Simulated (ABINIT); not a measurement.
Crystal: Ag2S.

```
Ag S
1.0
     0.00000    3.12399    3.12399
     3.12399    0.00000    3.12399
     3.12399    3.12399    0.00000
Ag S
2 1
Cartesian
  1.5620 1.5620 1.5620
  4.6860 4.6860 4.6860
  0.0000 0.0000 0.0000
```

The cell is a database's computed one.

Base run:

* Program: ABINIT 10.8.3 (patched build)
* Functional: BLYP
* Potentials or basis: JTH PAW PBE v2.0
* Cutoff: 544 eV
* k mesh: 7 × 7 × 7
* Occupations: fermi-dirac, width 0.05 eV
* Spin: no spin polarisation

Its results: band gap on the k mesh none (metal or under the smearing width); pressure 5.0 GPa.

**Question.** The run is repeated on the same cell with these changes: functional from BLYP to PW91. What comes out?

**Answer.** Band gap on the k mesh none (metal or under the smearing width); pressure -0.5 GPa.

PW91 binds more tightly than BLYP, so the same cell stands under less pressure.

Caveats: the PAW data sets were made with another functional, which shifts forces and pressure a little.

Wall times with 3 atoms in the input: PW91 band structure, 80 s on one thread of Arm Neoverse V2; BLYP band structure, 2.1 min on one thread of Arm Neoverse V1. The times give a sense of scale, and aren't a controlled comparison. The hosts were shared with other jobs, which can slow a run.
